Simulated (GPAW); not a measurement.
TePt in GPAW: the effect of functional

The system is TePt, a slab with vacuum.

```
CELL_PARAMETERS angstrom
3.96313 0.00000 0.00000
-1.98157 3.43217 0.00000
0.00000 0.00000 25.57772
ATOMIC_POSITIONS crystal
Te 0.00000 0.00000 0.29322
Pt 0.66667 0.33333 0.34088
Pt 0.33333 0.66667 0.39870
Te 0.00000 0.00000 0.44635
Te 0.66667 0.33333 0.55365
Pt 0.33333 0.66667 0.60130
Pt 0.00000 0.00000 0.65912
Te 0.66667 0.33333 0.70678
```

The cell isn't the ideal one: the (0 0 1) slab of TePt, cut from the database cell, not relaxed.

Alike in all runs:

- Program: GPAW 26.7.0
- Task: relaxation of the atoms
- Cutoff: 450 eV
- Basis: pw
- k mesh: 5 × 5 × 1
- Occupations: fermi-dirac, width 0.05 eV
- Spin: no spin polarisation

Each run relaxes the cell or the atoms first.

```tsv
functional	potentials or basis	work function (eV)
LDA	the program's PAW data sets (release 1.2.1) made for this functional	4.74
PBEsol	PAW data sets generated in the run's folder for this functional	?
RPBE	the program's PAW data sets (release 1.2.1) made for this functional	4.33
vdW-DF-cx	GPAW PAW data sets (gpaw-data 1.2.1)	4.67
```

**Question.** What does the run with functional PBEsol give?

**Answer.** Work function 4.53 eV.

Caveats: all runs use coarse meshes; the real-space grid changes only in steps as the cell moves.

Runs at the PBE level aren't shown here.

Wall time of the runs with 8 atoms in the input: PBEsol relaxation, 5.1 min; vdW-DF-cx relaxation, 6.6 min; LDA relaxation, 14 min; RPBE relaxation, 19 min. They ran on one thread of Arm Neoverse V2. The times give a sense of scale, and aren't a controlled comparison. The hosts were shared with other jobs.
